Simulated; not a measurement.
Runs of the program on CsPbCl3. Symmetry: Pm-3m, No. 221, cubic system. The conventional cell has a = 5.605 Å, b = 5.605 Å, c = 5.605 Å, α = 90.00°, β = 90.00°, γ = 90.00°. Pb (site symmetry m-3m) has 6 Cl at 2.80 Å as nearest neighbours. Around Cs (site symmetry m-3m) lie 12 Cl at 3.96 Å. Cl (site symmetry 4/mmm) is surrounded by 2 Pb at 2.80 Å.

| level | pressure (GPa) |
| --- | --- |
| PBE | (a) |
| LDA | -1.2 |
| PBEsol | 0.1 |
| r2SCAN | 0.9 |

Alike in all rows: task band structure; potentials or basis all-electron LAPW, scalar-relativistic; no spin polarisation; cell as given; k mesh 5 × 5 × 5; cutoff (eV) 193; smearing fermi-dirac 0.05 eV; basis error allowed 0.002 eV/atom.

Fill in the values left out.

(a) 1.7.

Time and hardware: 4 timed runs behind this (inputs of 5 atoms) took 9 to 11 s of wall time each, on 4 threads of Arm Neoverse V2. The hosts were shared, so the times are rough. The program was a development build.
